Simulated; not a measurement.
# Collinear states of Mn3ZnC

Computed with DFT PBE, scalar-relativistic, plane waves, PAW.

```yaml
crystal:
  lattice:
    - [3.87554, 0.00000, 0.00000]
    - [0.00000, 3.87554, 0.00000]
    - [0.00000, 0.00000, 3.87554]
  atoms:
    - { symbol: Mn, position: [0.00000, 0.50000, 0.50000] }
    - { symbol: Mn, position: [0.50000, 0.50000, 0.00000] }
    - { symbol: Mn, position: [0.50000, 0.00000, 0.50000] }
    - { symbol: Zn, position: [0.00000, 0.00000, 0.00000] }
    - { symbol: C, position: [0.50000, 0.50000, 0.50000] }
```

```json
{"plane-wave cutoff": "420 eV", "Γ-centred k-mesh": "10×10×10", "occupation rule": "Gaussian smearing, 0.1 eV", "list of starting moments (μB, in atom order)": "4 4 4 0 0", "check for lower electronic states after the SCF": "off"}
```

Each order was relaxed in cell and atoms. Site moments are spin moments in atom-centred spheres that scale with the neighbour distance. The states are those that the runs reached from these starts; a lower one can exist. No antiferromagnetic start is among these.

Starts tried: no spin; ferromagnetic. Which state comes out lowest, and what are the moments?

Of the states reached here, with no antiferromagnetic start among them, the lowest is ferromagnetic, reached from the start “ferromagnetic”, with site moments (μB) Mn +2.09 (×3), Zn -0.08, C -0.17.

```tsv
start	ends	energy above lowest (meV/atom)	site moments (μB)	gap on mesh (eV)	volume (Å³/atom)
no spin	non-magnetic	136	none over 0.05	metal	10.75
ferromagnetic	ferromagnetic	0.00	Mn +2.09 (×3), Zn -0.08, C -0.17	metal	11.55
```

Cost: 2 runs of about 1.7 core-minutes in all, on AMD EPYC 7B13 (Zen 3) (shared hosts).